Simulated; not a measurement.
# BaO: equation of state

An exercise on one series of results from a longer session: the logs are not shown, and one member is left open.

Method: DFT PBE, scalar-relativistic.

## The structure to begin with

The structure is cubic, space group Fm-3m (No. 225). Conventional cell: a = 5.500 Å, b = 5.500 Å, c = 5.500 Å, α = 90.00°, β = 90.00°, γ = 90.00°. Around Ba (site symmetry m-3m) lie 6 O at 2.75 Å. O (site symmetry m-3m) has 6 Ba at 2.75 Å as nearest neighbours.

Coordinates:

```cif
data_structure
_symmetry_space_group_name_H-M 'Fm-3m'
_symmetry_Int_Tables_number 225
_cell_length_a 5.5000
_cell_length_b 5.5000
_cell_length_c 5.5000
_cell_angle_alpha 90.000
_cell_angle_beta 90.000
_cell_angle_gamma 90.000
_cell_volume 166.38
loop_
_atom_site_label
_atom_site_type_symbol
_atom_site_symmetry_multiplicity
_atom_site_Wyckoff_symbol
_atom_site_fract_x
_atom_site_fract_y
_atom_site_fract_z
_atom_site_occupancy
Ba1 Ba 4 a 0.00000 0.00000 0.00000 1
O1 O 4 b 0.50000 0.00000 0.00000 1
```

The file gives the conventional cell by its symmetry; the runs use the cell typed in the input.

The cell is a deposited one (Crystallography Open Database entry 5910030); the temperature and pressure of the measurement aren't taken into account, and nothing was relaxed.

Atoms are numbered in the order of the input: Ba1, O2.

The first run:

Input file input.yaml:

```yaml
crystal:
  lattice:
    - [0.0, 2.6943393494, 2.6943393494]
    - [2.6943393494, 0.0, 2.6943393494]
    - [2.6943393494, 2.6943393494, 0.0]
  atoms:
    - { symbol: Ba, position: [0.0, 0.0, 0.0] }
    - { symbol: O, position: [0.5, 0.5, 0.5] }
kpoints:
  mp_grid: { grid: [8, 8, 8] }
scf:
  occupations: { method: fermi_dirac, width: 0.02 }
hamiltonian:
  xc: pbe
  pseudopotentials: { kind: all_electron, lapw: { basis_error: 0.0005 } }
output:
  forces: true
  stress: true
  eigenvalues: true
```

The run is started by

```console
$ dft run input.yaml --threads 1 --pin off --max-ram 2048MiB --backend cpu --events-out ev --progress --plain --runs-dir out
```

Steps of the session up to this table: Volume × 0.9405, LAPW; Volume × 0.9405, PAW; Volume × 0.9405, crystal datasets; Volume × 0.97, LAPW; Volume × 0.97, PAW; Volume × 1.03, LAPW; Volume × 1.03, PAW; Volume × 1.06, LAPW; Volume × 1.06, PAW; Volume × 1.06, crystal datasets.

One of the session's tables, all rows but one given; the rest of the session is left out.

It belongs to the step «The equation of state». 

| method | volume (Å³/atom) | pressure (GPa) | gap on the k mesh (eV) |
| --- | --- | --- | --- |
| LAPW | 19.559 | 8.83 | 1.73 |
| LAPW | 20.173 | 5.72 | 1.86 |
| LAPW | 20.797 | 3.03 | 1.97 |
| LAPW | 21.421 | 0.74 | 2.07 |
| LAPW | 22.045 | -1.21 | 2.16 |
| PAW | 19.559 | 8.82 | 1.73 |
| PAW | 20.173 | 5.71 | 1.86 |
| PAW | 20.797 | 3.02 | 1.97 |
| PAW | 21.421 | 0.73 | 2.07 |
| PAW | 22.045 | ? | ? |
| crystal datasets | 19.559 | 8.83 | 1.73 |
| crystal datasets | 20.797 | 3.03 | 1.97 |
| crystal datasets | 22.045 | -1.21 | 2.16 |

**Question.** Estimate the row for PAW, 22.045.

The run gave: pressure (GPa): -1.22; gap on the k mesh (eV): 2.16. In the column «pressure (GPa)» it is the lowest.

Limits of these values: Warnings in the runs' records: gradients without spin orbit, crystal datasets made.

Time and hardware: 13 timed runs behind this (inputs of 2 atoms) needed 3.2 to 20 s of wall time each (median 10 s), on one thread of Intel Xeon Platinum 8488C (Sapphire Rapids). The hosts were shared, and the program was a development build.
